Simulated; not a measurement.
What does this script print? It uses an electronic-structure code, Python API.

The script reads `y2so2.extxyz`:
```text
5
Lattice="3.79129404 0.0 0.0 -1.89564702 3.28335695 0.0 0.0 0.0 6.59676255" Properties=species:S:1:pos:R:3 pbc="T T T"
Y     1.89564704    1.09445231    4.73135880
Y    -0.00000002    2.18890465    1.86540375
S     0.00000000    0.00000000    0.00000000
O    -0.00000002    2.18890465    4.15276276
O     1.89564704    1.09445231    2.44399979
```

`y2so2.py`:
```python
import warnings

import dft as az
from ase.data import atomic_numbers
import numpy as np
import spglib

def edges_and_angles(cell):
    cell = np.asarray(cell)
    a, b, c = np.linalg.norm(cell, axis=1)
    cosines = cell[1] @ cell[2] / (b * c), cell[0] @ cell[2] / (a * c), cell[0] @ cell[1] / (a * b)
    return (a, b, c, *np.degrees(np.arccos(cosines)))


def main() -> None:
    warnings.simplefilter("ignore", az.DeckWarning)

    structure = az.Crystal.from_extxyz("y2so2.extxyz")

    calc = (
        structure.calculation()
        .functional("lda")
        .basis(12 * az.Ha, xc_grid=2)
        .kpoints(spacing=0.4)
        .occupations("Fixed")
        .mixing("broyden", ndim=6, beta=0.6)
        .relax(force_tolerance=0.001, pressure=300 * az.kbar)
    )
    steps = []


    def collect(event):
        if event["event"] == "relax_step":
            steps.append(event["data"])


    done = calc.session().plan().execute(on_event=collect)
    rep = done.report
    for s in steps:
        flag = "" if s["accepted"] else "  (rejected)"
        print("step %2d  E = %.5f eV  Fmax = %.4f eV/A%s" % (s["step"], s["lagrangian_ev"], s["allowed_force_max_ev_ang"], flag))

    first, last = steps[0], steps[-1]
    symbols = [site.symbol for site in done.lattice.sites]
    print(f"energy gained {first['lagrangian_ev'] - last['lagrangian_ev']:.4f} eV in {len(steps) - 1} steps")
    for label, vectors in (("before", first["cell_ang"]), ("after", done.lattice.cell_ang)):
        print(label, "a b c (A) {:.4f} {:.4f} {:.4f}  angles {:.2f} {:.2f} {:.2f}".format(*edges_and_angles(vectors)), f" V = {abs(np.linalg.det(vectors)):.3f} A^3")
    print("final stress (GPa):", np.round(np.diag(rep["stress_gpa"]), 3) + 0.0)

    moved = np.linalg.norm(np.array(last["positions_ang"]) - np.array(first["positions_ang"]), axis=1)
    print("displacement by atom (A):", " ".join(f"{s}:{d:.3f}" for s, d in zip(symbols, moved)))

    fractions = [site.position_frac for site in done.lattice.sites]
    numbers = [atomic_numbers[s] for s in symbols]
    for tolerance in (1e-3, 1e-2, 1e-1):
        print(f"space group at {tolerance} A:", spglib.get_spacegroup((done.lattice.cell_ang, fractions, numbers), symprec=tolerance))

    print("atom   start x y z (A)              end x y z (A)")
    for symbol, a, b in zip(symbols, first["positions_ang"], last["positions_ang"]):
        print(f"{symbol:3s}", " ".join(f"{v:8.4f}" for v in a), "  ", " ".join(f"{v:8.4f}" for v in b))

    n_atoms = len(rep["lattice"]["sites"])
    print("F =", round(rep["free_energy_ev"], 4), "eV for", n_atoms, "atoms")
    print("E(sigma -> 0) =", round(rep["energy_sigma0_ev"], 4), "eV, TS =", round(rep["entropy_ts_ev"], 5), "eV")
    print("closed by", rep["closed_by"], "after", rep["n_iterations"], "iterations")


if __name__ == "__main__":
    main()
```

Output of `python y2so2.py`:
```text
step  1  E = -9482.29267 eV  Fmax = 0.2216 eV/A
step  2  E = -9482.37781 eV  Fmax = 0.1119 eV/A
step  3  E = -9481.95630 eV  Fmax = 0.0918 eV/A
step  4  E = -9482.05296 eV  Fmax = 0.0452 eV/A
step  5  E = -9482.04906 eV  Fmax = 0.0107 eV/A
step  6  E = -9482.05044 eV  Fmax = 0.0014 eV/A
step  7  E = -9482.05061 eV  Fmax = 0.0004 eV/A
step  8  E = -9481.69765 eV  Fmax = 0.0214 eV/A
step  9  E = -9481.52715 eV  Fmax = 0.0080 eV/A
step 10  E = -9481.53174 eV  Fmax = 0.0007 eV/A
step 11  E = -9481.47870 eV  Fmax = 0.0033 eV/A
step 12  E = -9481.46217 eV  Fmax = 0.0009 eV/A
step 13  E = -9481.45555 eV  Fmax = 0.0011 eV/A
step 14  E = -9481.45442 eV  Fmax = 0.0005 eV/A
step 15  E = -9481.45442 eV  Fmax = 0.0005 eV/A
energy gained -0.8383 eV in 14 steps
before a b c (A) 3.7913 3.7913 6.5968  angles 90.00 90.00 120.00  V = 82.118 A^3
after a b c (A) 3.5550 3.5550 6.0919  angles 90.00 90.00 120.00  V = 66.676 A^3
final stress (GPa): [29.999 29.999 29.996]
displacement by atom (A): Y:0.347 Y:0.231 S:0.000 O:0.331 O:0.245
space group at 0.001 A: P-3m1 (164)
space group at 0.01 A: P-3m1 (164)
space group at 0.1 A: P-3m1 (164)
atom   start x y z (A)              end x y z (A)
Y     1.8956   1.0945   4.7314      1.7775   1.0262   4.4127
Y     0.0000   2.1889   1.8654      0.0000   2.0525   1.6792
S    -0.0000   0.0000   0.0000     -0.0000   0.0000   0.0000
O     0.0000   2.1889   4.1528      0.0000   2.0525   3.8516
O     1.8956   1.0945   2.4440      1.7775   1.0262   2.2402
F = -9481.4544 eV for 5 atoms
E(sigma -> 0) = -9481.4544 eV, TS = 0.0 eV
closed by deck_thresholds after 4 iterations
```

Caveats:
- The settings weren't tested for convergence.
- The cutoff lies under the one recommended for these potentials.
- No spin polarisation was allowed.
- Under the recommended cutoff a pressure can be off by several GPa, even in sign.
- Part of the cell is held or a pressure is applied, so the end point needn't be the zero-pressure lattice.
- At a fixed pressure a relaxation lowers the enthalpy F + PV, while F alone can rise.
- Under fixed occupations the level called the Fermi level is the highest filled one on the SCF mesh; off the mesh a filled band can lie a little above it.
- Energies along a relaxation are free energies. Rows at an unchanged volume are solved on a plane-wave basis chosen afresh for that cell, so the energy jumps there and such rows are no steps of the walk.
- Symmetry holds the cell in this phase, whether or not it is the stable one at this pressure.
- This cell is a computed structure, which may not be the phase found in nature.
- The script silences the warnings on its input, which a real study should read.
- Run time: 11 s on 1 thread of Arm Neoverse V2, with other jobs on the host, peak memory 0.38 GiB.

(Lines on the test bed's own set-up are left out of the output.)
